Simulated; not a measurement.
Relax this structure to zero stress and force, keeping its symmetry:

```
Bi F
1.0
     0.00000    2.89160    2.89160
     2.89160    0.00000    2.89160
     2.89160    2.89160    0.00000
Bi F
1 3
Cartesian
  0.0000 0.0000 0.0000
  2.8916 2.8916 2.8916
  1.4458 1.4458 1.4458
  4.3374 4.3374 4.3374
```

These are results of DFT PBE+D3(BJ), scalar-relativistic, plane waves, PAW, not measurements.

Plane waves to 420 eV, a k mesh through Γ of 8×8×8 on the computed 4-atom cell and Gaussian smearing (0.02 eV); no spin polarisation.

Q: What does it relax to?

A: The volume drops by 0.20 Å³/atom to 11.89 Å³/atom, and the energy falls by 1.4 meV/atom. Final structure:
```cif
data_structure
_symmetry_space_group_name_H-M 'Fm-3m'
_symmetry_Int_Tables_number 225
_cell_length_a 5.7507
_cell_length_b 5.7507
_cell_length_c 5.7507
_cell_angle_alpha 90.000
_cell_angle_beta 90.000
_cell_angle_gamma 90.000
_cell_volume 190.18
loop_
_atom_site_label
_atom_site_type_symbol
_atom_site_symmetry_multiplicity
_atom_site_Wyckoff_symbol
_atom_site_fract_x
_atom_site_fract_y
_atom_site_fract_z
_atom_site_occupancy
Bi1 Bi 4 a 0.00000 0.00000 0.00000 1
F1 F 4 b 0.50000 0.00000 0.00000 1
F2 F 8 c 0.25000 0.75000 0.75000 1
```

Course of the relaxation (steps run on the plane waves of an earlier cell, and the basis is chosen afresh near the end, so energy and pressure can step there; trial steps that raised the energy were taken back; energies are free energies):

```csv
step,E − E_final (meV/atom),P (GPa),V (Å³/atom)
1,1.4,-2.18,12.09
2,-0.7,1.93,11.74
3,-0.9,-0.04,11.90
4,0.0,-0.19,11.90
5,-0.1,-0.01,11.89
6,0.0,-0.02,11.89
```

Spin–orbit coupling is left out, which can shift energies with elements as heavy as these.

Cost: 1 run of about 0.16 core-minutes, on Arm Neoverse V2 (shared hosts).